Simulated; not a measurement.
A relaxed cell of BaRuO3 is given with its symmetry left out. It was relaxed at this level from a Materials Project cell.

Theory: DFT PBE, scalar-relativistic, plane waves, PAW. Cutoff 420 eV, Γ-centred mesh, Gaussian smearing, collinear spin.

```
CELL_PARAMETERS angstrom
4.03771 0.00000 0.00000
0.00000 4.03771 0.00000
0.00000 0.00000 4.03771
ATOMIC_POSITIONS crystal
Ba 0.00000 0.00000 0.00000
Ru 0.50000 0.50000 0.50000
O 0.50000 0.50000 0.00000
O 0.50000 0.00000 0.50000
O 0.00000 0.50000 0.50000
```

The zero of energy is the elements' standard structures at the same level (O₂ as a molecule); no fitted shifts are applied.

(1) What space group does it have?

(2) What is its formation energy per atom?

(3) Is it a metal?

(4) Which magnetic moments does it keep?

## Answers

(1) Pm-3m (No. 221), the cubic perovskite type. Conventional cell: a = 4.038 Å. Ba is surrounded by 12 O at 2.86 Å and 8 Ru at 3.50 Å; Ru has 6 O at 2.02 Å and 8 Ba at 3.50 Å; O has 2 Ru at 2.02 Å, 4 Ba at 2.86 Å and 8 O at 2.86 Å.

(2) −1.74 eV/atom. A negative formation energy is needed for stability but isn't enough: competing phases decide.

(3) Yes, bands cross the Fermi level on the 10×10×10 mesh.

(4) 0.36 μB per atom net, the space between the atoms included; by site: Ru 1.0; O 0.2 (×3) μB.

The last run used collinear spin, a 10×10×10 mesh for its 5-atom cell and Gaussian smearing of 0.10 eV. The magnetic state reached may not be the lowest. A later test with randomly moved atoms came back to the same energy, though modes that don't fit the test's cell weren't probed.

Wall-clock times with 5 atoms in the input, where recorded: PBE single point, 3.4 s; PBE cell relaxation (2 runs), 8.8 to 50 s each. They ran on one thread of Intel Xeon 6975P-C (Granite Rapids). Launch command: `dft run input.yaml --threads 1 --pin off --max-ram 2560MiB --backend cpu --events-out ev --progress --plain --runs-dir out`. The times give a sense of scale, and aren't a controlled comparison. The hosts were shared with other jobs. The program was a development build.
